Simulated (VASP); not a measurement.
Crystal: Al2W.

```
Al W
1.0
     4.74220    0.00000    0.00000
    -2.37110    4.10687    0.00000
     0.00000    0.00000    6.60570
Al W
6 3
Direct
  0.83820 0.16180 0.16667
  0.67640 0.83820 0.83333
  0.83820 0.67640 0.50000
  0.16180 0.83820 0.16667
  0.32360 0.16180 0.83333
  0.16180 0.32360 0.50000
  0.50000 0.50000 0.16667
  0.00000 0.50000 0.83333
  0.50000 0.00000 0.50000
```

| Property | Result |
| --- | --- |
| Program | VASP 6.6.1 |
| Task | relaxation of cell and atoms |
| Functional | PBE |
| Potentials or basis | VASP PAW PBE potentials, release 64 (Al, W_sv) |
| Cutoff | 520 eV |
| k mesh | 7 × 7 × 4 |
| Occupations | gaussian, width 0.1 eV |
| Spin | no spin polarisation |

At the start: pressure 14.9 GPa; volume 14.29 Å³/atom.

Q: Where does the relaxation end?

A: Over 8 steps the energy falls by 62.0 meV/atom and the volume is 15.48 Å³/atom (+8.3 %); space group P6_422 (No. 181, to 0.05 Å).

Step by step:
| step | energy change (eV) | largest force (eV/Å) | pressure (GPa) | volume (Å³) |
| --- | --- | --- | --- | --- |
| 1 | 0.0000 | 0.6399 | 14.89 | 128.65 |
| 2 | 0.2384 | 0.2603 | -13.97 | 155.00 |
| 3 | -0.5020 | 0.4242 | -0.77 | 139.77 |
| 4 | -0.5024 | 0.4282 | -0.47 | 139.50 |
| 5 | -0.5416 | 0.2353 | -0.18 | 139.31 |
| 6 | -0.5578 | 0.0103 | 0.25 | 139.10 |
| 7 | -0.5577 | 0.0054 | -0.38 | 139.62 |
| 8 | -0.5581 | 0.0027 | -0.06 | 139.35 |

Final structure:
```cif
data_structure
_symmetry_space_group_name_H-M 'P 1'
_symmetry_Int_Tables_number 1
_cell_length_a 4.8694
_cell_length_b 4.8694
_cell_length_c 6.7860
_cell_angle_alpha 90.000
_cell_angle_beta 90.000
_cell_angle_gamma 120.000
_cell_volume 139.35
loop_
_atom_site_label
_atom_site_type_symbol
_atom_site_fract_x
_atom_site_fract_y
_atom_site_fract_z
_atom_site_occupancy
Al1 Al 0.83148 0.16852 0.16667 1
Al2 Al 0.66297 0.83148 0.83333 1
Al3 Al 0.83148 0.66297 0.50000 1
Al4 Al 0.16852 0.83148 0.16667 1
Al5 Al 0.33703 0.16852 0.83333 1
Al6 Al 0.16852 0.33703 0.50000 1
W1 W 0.50000 0.50000 0.16667 1
W2 W 0.00000 0.50000 0.83333 1
W3 W 0.50000 0.00000 0.50000 1
```

Run time: the PBE cell relaxation behind this (9 atoms in its input) needed 4 min of wall time on 2 MPI ranks of Intel Xeon Platinum 8259CL (Skylake/Cascade Lake). Launch command: `mpirun -np 2 vasp_std > vasp.out`. The host was shared, so the time is rough.
